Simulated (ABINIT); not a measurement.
Input of an ABINIT 10.8.3 (patched build) run:

run.abi

```
# Pseudopotentials
pp_dirpath "./"
pseudos "P.GGA_PBE-JTH.xml, Al.GGA_PBE-JTH.xml"

# Structure
acell 3*1.0 Angstrom
rprim
     0.0000000000     2.7255000000     2.7255000000
     2.7255000000     0.0000000000     2.7255000000
     2.7255000000     2.7255000000     0.0000000000
ntypat 2
znucl 15 13
natom 2
typat 1 2
xred
     0.7675500000     0.7486220000     0.7309210000
     0.0038790000    -0.0087620000    -0.0015100000
chkprim 0
chksymtnons 0
tolsym 1.0e-6

# Plane-wave basis
ecut 20.0
pawecutdg 40.0

# k points
kptopt 1
ngkpt 8 8 8
nshiftk 1
shiftk 0.0 0.0 0.0

# Exchange and correlation
ixc 11

# Bands and occupations
nband 8
occopt 3
tsmear 0.05 eV

# SCF cycle
nstep 100
tolvrs 1.0e-9

# Output
iomode 3
prtwf 0
prtden 0
prteig 0
prtebands 0
```

Potentials or basis: JTH PAW PBE v2.0.

Launch:

```sh
$ abinit run.abi > log 2>&1
```

Question: Estimate the band gap on the k mesh.

Answer: 1.39 eV, indirect (least direct gap 3.17 eV).

Question: What does it give for the largest force?

Answer: 0.704 eV/Å.

Question: What does it give for the pressure?

Answer: 2.9 GPa.

Stress tensor (GPa, compression positive):
```
 2.91  2.08 -0.52
 2.08  2.95 -1.05
-0.52 -1.05  2.77
```

A k mesh can miss the band edges.

Cost: the PBE single point behind this (2 atoms in its input) took 65 s (wall time) on one thread of Arm Neoverse V1. The host was shared with other jobs, which can slow a run.
